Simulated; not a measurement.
The cell is COD entry 4124025, as deposited and not checked against the literature; nothing was relaxed.

Below is the log of a run of the program.

```
Ba: projections on atomic orbitals take those of the free atom 1s2 2s2 2p6 3s2 3p6 3d10 4s2 4p6 4d10 5s2 5p6 6s2, of charge +0.00 (hamiltonian.pseudopotentials.projection_atoms)
Ga: projections on atomic orbitals take those of the free atom 1s2 2s2 2p6 3s2 3p6 3d10 4s2 4p1, of charge +0.00 (hamiltonian.pseudopotentials.projection_atoms)
Sn: projections on atomic orbitals take those of the free atom 1s2 2s2 2p6 3s2 3p6 3d10 4s2 4p6 4d10 5s2 5p2, of charge +0.00 (hamiltonian.pseudopotentials.projection_atoms)
H: projections on atomic orbitals take those of the free atom 1s1, of charge +0.00 (hamiltonian.pseudopotentials.projection_atoms)
LAPW: plane waves up to 9.743 Å⁻¹, error target 1.0e-3 eV per atom; small_component_spin mean_spin; H in spheres of 0.577 Å, 1 of its electrons in bands, Dirac shells []; Ga in spheres of 1.167 Å, 21 of its electrons in bands, Dirac shells []; Sn in spheres of 1.214 Å, 32 of its electrons in bands, Dirac shells []; Ba in spheres of 1.214 Å, 28 of its electrons in bands, Dirac shells []
Engine: dft
Pseudopotentials: kind: all_electron
Pseudopotential: Ba, LAPW, valence charge 28, Koelling and Harmon's equation, gaussian nucleus
Pseudopotential: Ga, LAPW, valence charge 21, Koelling and Harmon's equation, gaussian nucleus
Pseudopotential: Sn, LAPW, valence charge 32, Koelling and Harmon's equation, gaussian nucleus
Pseudopotential: H, LAPW, valence charge 1, Koelling and Harmon's equation, gaussian nucleus
Functional definition: PBE
  parameter kappa = 0.804
  parameter beta = 0.06672455060314922
  exchange = pbe_x(kappa = kappa, mu = beta*pi^2/3)
  correlation = pbe_c(beta = beta)
Crystal: 4 atoms, lattice volume = 99.055 Å³
Basis set: ecut = 361.6298481571143 eV, 1511 PW (Γ), exchange–correlation at level 2
Bands: 50, of which v1, the nominal top of the filled ones, is band 41 counted from 1 (40 counted from 0)
Symmetry: 6 space group operations
Space group: P3m1 (ITA 156), of the structure as read, at distance tolerance 4.6e-5 Å
k-points: 50 of 384 (time reversal used)
Non-local potential: Ba, projectors of the file, none
Non-local potential: Ga, projectors of the file, none
Non-local potential: Sn, projectors of the file, none
Non-local potential: H, projectors of the file, none
Initial density: superposition of atomic densities (chi_scale 0.1, normalization cell, long waves kept (reshape's long-wave potential 0.00 eV rms))
Initial wavefunctions: plane waves of lowest kinetic energy (no species holds an atomic orbital)
Functional: x = pbe(κ = 0.804, μ = 0.2195149727645171), c = pbe(β = 0.06672455060314922)
iter 1 solved again at ethr=1.36e-3 eV; its pass at ethr=1.00e-1 eV (dr2=1.11e0 eV) is discarded
SCF iter   1: F=—  HF=-442379.909842 eV  |F-HF|=—  |Δ(HF+E_count)|=         —  Δρ=2.99e-2  dr2=1.12e0  ethr=1.36e-3  ⟨swp⟩=2.1  Hψ=15725  notcnv=0
preconditioner: auto → Resta (q_TF=auto, 2.644 Å⁻¹)  ε∞=2.7  [insulator: Δε(μ)=0.133 eV  Ē_g=16.936 eV  σ=0.020 eV  W_gap=0.93  n_scr=22 (ndim 8)  ℏωp=22.4 eV  f_vac=0.000  D(μ)=0.02/eV (n_scr^D=0)  ε∞_Penn≈2.7]
SCF iter   2: F=—  HF=-442379.562390 eV  |F-HF|=—  |Δ(HF+E_count)|=   3.47e-1  Δρ=1.42e-2  dr2=2.71e-1  ethr=1.36e-3  ⟨swp⟩=3.0  Hψ=7811  notcnv=0
iter 3 solved again at ethr=3.19e-5 eV; its pass at ethr=3.31e-4 eV (dr2=2.62e-2 eV) is discarded
SCF iter   3: F=—  HF=-442379.521910 eV  |F-HF|=—  |Δ(HF+E_count)|=   4.05e-2  Δρ=4.60e-3  dr2=2.62e-2  ethr=3.19e-5  ⟨swp⟩=2.0  Hψ=13267  notcnv=0
SCF iter   4: F=—  HF=-442379.499489 eV  |F-HF|=—  |Δ(HF+E_count)|=         —  Δρ=2.37e-3  dr2=7.67e-3  ethr=3.19e-5  ⟨swp⟩=3.0  Hψ=7985  notcnv=0
the basis was enlarged: its passes take 223.9 KiB over the memory plan, 1 of 1 planned eigensolver slots
SCF iter   5: F=—  HF=-442379.501807 eV  |F-HF|=—  |Δ(HF+E_count)|=   2.32e-3  Δρ=7.46e-4  dr2=8.47e-4  ethr=9.35e-6  ⟨swp⟩=3.0  Hψ=7809  notcnv=0
SCF iter   6: F=—  HF=-442379.501965 eV  |F-HF|=—  |Δ(HF+E_count)|=   1.58e-4  Δρ=2.72e-4  dr2=9.15e-5  ethr=1.03e-6  ⟨swp⟩=3.0  Hψ=7456  notcnv=0
SCF iter   7: F=—  HF=-442379.502064 eV  |F-HF|=—  |Δ(HF+E_count)|=   9.95e-5  Δρ=6.82e-5  dr2=5.52e-6  ethr=1.12e-7  ⟨swp⟩=3.0  Hψ=7529  notcnv=0
SCF iter   8: F=—  HF=-442379.502068 eV  |F-HF|=—  |Δ(HF+E_count)|=   4.29e-6  Δρ=2.02e-5  dr2=5.82e-7  ethr=6.73e-9  ⟨swp⟩=3.0  Hψ=7542  notcnv=0
SCF iter   9: F=-442379.502069 eV  HF=-442379.502069 eV  |F-HF|=1.12e-8  |Δ(HF+E_count)|=   1.97e-7  Δρ=7.04e-6  dr2=6.43e-8  ethr=7.10e-10  ⟨swp⟩=3.0  Hψ=7586  notcnv=0
SCF 1 converged in 9 iterations: F = -442379.502069 eV  dr2 = 6.43e-8
NSCF: frozen V_eff on 65 k-points
SCF converged after 9 iterations
Free energy (F): -442379.502069 eV
Harris-Foulkes:  -442379.502069 eV  (|F-HF|=1.12e-8)
Internal energy: -442379.502003 eV  (E = F + TS)
E sigma→0 (E₀):  -442379.502036 eV
Entropy (-TS):   -0.000066 eV (-0.017 meV/atom)
Fermi energy:    10.752323 eV
--- Per-component energies (eV) ---
  E_band       = -8313.786287
  E_kinetic    = 466616.523863
  E_xc         = -11961.424460
  E_electrostatic = -897034.601405  (all electrons and nuclei)
  E_smearing   = -0.000066  (= −TS)
  E_closure    = 0.000000  (closes the sum)
  E_atoms      = -442365.443222  (free atoms, spherical and without spin; not in F)
  Σ components = -442379.502069   (vs F -442379.502069, Δ=0.00e0)
  Basis errors (estimates in eV, not in F): energy 4.8e-4 per atom: plane waves 4.4e-4 (2.8e-4 summed), levels above the bands 1.9e-120, relativity 7.4e-8, radial functions 4.1e-5, core shells 5.4e-8; eigenvalues (radial functions only) 9.7e-6; not estimated: angular momenta, meshes, grids; target (lapw.basis_error) 1.0e-3; muffin-tin radii H 0.577 Å, Ga 1.167 Å, Sn 1.214 Å, Ba 1.214 Å
--- Forces (eV/Å), atoms counted from 1 ---
  atom   1  Ba     0.00000000     0.00000000     0.00153776
  atom   2  Ga    -0.00000000     0.00000000    -0.01513990
  atom   3  Sn    -0.00000000     0.00000000    -0.02047960
  atom   4  H      0.00000000    -0.00000000     0.03404116
  max |Σ_I F_I| component: 4.06e-5 eV/Å
--- Stress (GPa, compression-positive) ---
        0.041526       0.000000      -0.000000
        0.000000       0.041526       0.000000
       -0.000000       0.000000      -0.199932
  P = ⅓ Tr σ = -0.0390 GPa (-0.390 kbar)
--- Band table (eV; the first three rows and the last of 50) ---
  k-point 0: bands = ["-457.2407", "-457.2407", "-457.2304", "-457.2304", "-457.2266", "-227.1978", "-164.3235", "-164.3127", "-164.3127", "-132.9779", "-118.0734", "-83.7129", "-83.7035", "-83.7035", "-73.8696", "-73.8696", "-73.8196", "-73.1010", "-73.0957", "-73.0957", "-73.0876", "-73.0876", "-17.2550", "-10.1319", "-10.1319", "-10.0622", "-10.0622", "-10.0494", "-4.1338", "-4.0847", "-4.0847", "-4.0524", "-4.0524", "-2.5915", "-2.3307", "-2.3307", "1.4826", "6.0492", "9.3303", "10.1868", "10.1868", "11.2262", "13.7003", "13.7003", "13.9712", "14.2486", "14.2486", "14.5562", "14.5562", "15.1815"]
  k-point 1: bands = ["-457.2407", "-457.2407", "-457.2304", "-457.2304", "-457.2266", "-227.1978", "-164.3235", "-164.3127", "-164.3127", "-132.9779", "-118.0734", "-83.7129", "-83.7035", "-83.7035", "-73.8696", "-73.8696", "-73.8196", "-73.1010", "-73.0957", "-73.0957", "-73.0876", "-73.0876", "-17.2546", "-10.1319", "-10.1319", "-10.0623", "-10.0623", "-10.0492", "-4.1332", "-4.0845", "-4.0845", "-4.0526", "-4.0526", "-2.6307", "-2.3295", "-2.3295", "1.6209", "5.7994", "9.5102", "10.2820", "10.2820", "11.2752", "13.0490", "13.0490", "13.6807", "13.9134", "13.9134", "15.2304", "15.4179", "15.4179"]
  k-point 2: bands = ["-457.2407", "-457.2407", "-457.2304", "-457.2304", "-457.2266", "-227.1978", "-164.3235", "-164.3127", "-164.3127", "-132.9779", "-118.0734", "-83.7129", "-83.7035", "-83.7035", "-73.8696", "-73.8696", "-73.8196", "-73.1010", "-73.0957", "-73.0957", "-73.0876", "-73.0876", "-17.2538", "-10.1318", "-10.1318", "-10.0625", "-10.0625", "-10.0489", "-4.1320", "-4.0842", "-4.0842", "-4.0529", "-4.0529", "-2.7054", "-2.3270", "-2.3270", "1.9266", "5.3062", "9.9577", "10.5221", "10.5221", "11.1672", "12.3833", "12.3833", "13.2837", "13.3324", "13.3324", "16.2263", "16.6389", "16.7871"]
  k-point 49: bands = ["-457.2407", "-457.2407", "-457.2304", "-457.2304", "-457.2266", "-227.1978", "-164.3235", "-164.3127", "-164.3127", "-132.9779", "-118.0734", "-83.7129", "-83.7035", "-83.7035", "-73.8696", "-73.8696", "-73.8196", "-73.1010", "-73.0957", "-73.0957", "-73.0876", "-73.0876", "-17.2285", "-10.1315", "-10.1281", "-10.0648", "-10.0624", "-10.0435", "-4.1234", "-4.0934", "-4.0760", "-4.0607", "-4.0489", "-2.6619", "-2.5519", "-2.5144", "3.5041", "4.1701", "7.1481", "8.4080", "9.7649", "13.3272", "13.5786", "14.1969", "14.5433", "15.0081", "15.3793", "15.7003", "16.5792", "17.1037"]
--- Löwdin populations: 4 sites ---
  site symbol       q [e]
     0     Ba     54.2298
     1     Ga     31.5678
     2     Sn     50.6232
     3      H      1.2946
  spilling = 0.002062 (of n_electrons = 138.000000)
```

The cell and starting positions:

```
CELL_PARAMETERS angstrom
4.59140 0.00000 0.00000
-2.29570 3.97627 0.00000
0.00000 0.00000 5.42570
ATOMIC_POSITIONS crystal
Ba 0.33333 0.66667 0.00000
Ga 0.00000 0.00000 0.58770
Sn 0.66667 0.33333 0.45940
H 0.00000 0.00000 0.90920
```

Parts of the input that the log doesn't repeat:

```yaml
  band_path:
    path:
      - [0.0, 0.0, 0.0]
      - [0.5, 0.0, 0.0]
      - [0.3333333333, 0.3333333333, 0.0]
      - [0.0, 0.0, 0.0]
      - [0.0, 0.0, 0.5]
      - [0.5, 0.0, 0.5]
      - [0.3333333333, 0.3333333333, 0.5]
      - [0.0, 0.0, 0.5]
      - [0.5, 0.0, 0.5]
    npoints: 8
output:
  forces: true
  stress: true
  eigenvalues: true
  populations: true
  dos: { projected: true, de: 0.2, e_range: [-14, 8] }
```

(1) Write the input that produced this log.

## Answers

(1) 
```yaml
crystal:
  lattice:
    - [4.5914004162, 0.0, 0.0]
    - [-2.2957002081, 3.9762693993, 0.0]
    - [0.0, 0.0, 5.4257]
  atoms:
    - { symbol: Ba, position: [0.3333333333, 0.6666666667, 0.0] }
    - { symbol: Ga, position: [0.0, 0.0, 0.5877] }
    - { symbol: Sn, position: [0.6666666667, 0.3333333333, 0.4594] }
    - { symbol: H, position: [0.0, 0.0, 0.9092] }
kpoints:
  mp_grid: { grid: [8, 8, 6] }
  band_path:
    path:
      - [0.0, 0.0, 0.0]
      - [0.5, 0.0, 0.0]
      - [0.3333333333, 0.3333333333, 0.0]
      - [0.0, 0.0, 0.0]
      - [0.0, 0.0, 0.5]
      - [0.5, 0.0, 0.5]
      - [0.3333333333, 0.3333333333, 0.5]
      - [0.0, 0.0, 0.5]
      - [0.5, 0.0, 0.5]
    npoints: 8
scf:
  occupations: { method: fermi_dirac, width: 0.02 }
hamiltonian:
  xc: pbe
  pseudopotentials: { kind: all_electron, lapw: { basis_error: 0.001 } }
output:
  forces: true
  stress: true
  eigenvalues: true
  populations: true
  dos: { projected: true, de: 0.2, e_range: [-14, 8] }
```
This is the input that was run; digits and keys that the log doesn't show could differ in an equivalent one.

Run time: the run behind this (4 atoms in its input) took 2.8 min (wall time) on one thread (processor not recorded). The program was a development build.
